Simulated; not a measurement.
GdNi (Cmcm): majority and minority states

```
Gd Ni
1.0
     1.88900   -5.18250    0.00000
     1.88900    5.18250    0.00000
     0.00000    0.00000    4.22100
Gd Ni
2 2
Direct
  0.86000 0.14000 0.25000
  0.14000 0.86000 0.75000
  0.57200 0.42800 0.25000
  0.42800 0.57200 0.75000
```

The geometry is a structure as deposited in COD, held fixed and not relaxed.

Settings: PBE, 7×7×6 k mesh, Fermi–Dirac smearing of 0.05 eV. LAPW is all-electron LAPW. Site moments are integrated in spheres about the atoms. Start moments (μB): Gd1 7, Gd2 7.

Density of states, smoothed by a Gaussian of 0.15 eV:

```csv
E − E_F (eV),majority (states/eV/cell),minority (states/eV/cell)
-7.00,0.00,0.00
-6.75,0.00,0.00
-6.50,0.00,0.00
-6.25,0.03,0.00
-6.00,0.09,0.01
-5.75,0.14,0.05
-5.50,0.19,0.11
-5.25,0.26,0.15
-5.00,0.41,0.20
-4.75,2.15,0.28
-4.50,23.25,0.36
-4.25,28.43,0.42
-4.00,3.85,0.54
-3.75,0.91,0.81
-3.50,0.86,0.81
-3.25,1.28,0.86
-3.00,1.79,1.45
-2.75,2.40,2.33
-2.50,4.49,4.66
-2.25,5.21,6.18
-2.00,5.87,6.20
-1.75,5.13,5.07
-1.50,5.77,6.17
-1.25,6.95,6.95
-1.00,4.09,3.69
-0.75,1.21,0.87
-0.50,1.54,0.90
-0.25,1.83,1.38
0.00,1.78,1.86
0.25,1.76,2.62
0.50,1.91,6.61
0.75,2.26,22.85
1.00,2.50,22.47
1.25,2.40,5.62
1.50,2.12,3.01
1.75,1.72,2.81
2.00,1.29,2.48
2.25,1.02,2.09
2.50,0.77,1.62
2.75,0.41,1.20
3.00,0.69,0.95
3.25,1.20,0.80
3.50,1.70,0.48
3.75,1.97,0.45
4.00,2.05,0.87
4.25,1.84,1.24
4.50,1.23,1.67
```

Question: What spin moment does the cell carry?

Answer: 14.39 μB. Site moments (μB): Gd1 7.03, Gd2 7.03, Ni3 -0.03, Ni4 -0.03.

Löwdin populations of d and f shells (filled inner shells left out):

```
 shell    up  down
Gd1 5d  1.31  0.98
Gd1 4f  6.99  0.12
Gd2 5d  1.31  0.98
Gd2 4f  6.99  0.12
Ni3 3d  4.41  4.46
Ni4 3d  4.41  4.46
```

Without U a semilocal functional puts the f levels too near the Fermi level, which can change moments and the order of magnetic states; site and cell moments are spin moments. Spin–orbit coupling is left out although heavy atoms are present. With open f shells a run can end in a state that isn't the lowest. These are results for the start and cell typed. The real compound can order otherwise, in a larger cell, or not at all, since semilocal functionals without spin fluctuations often overstate magnetism; near a collapse of the moment, mesh and smearing move it by tens of per cent.

The run behind this (4 atoms in its input) took 2.9 min on 2 threads of Arm Neoverse V2, with a peak memory of 1.3 GiB. The command was `dft run input.yaml --threads 2 --pin off --max-ram 6144MiB --backend cpu --events-out ev --progress --plain --runs-dir out`. The host was shared, so the time is rough. The program was a development build.
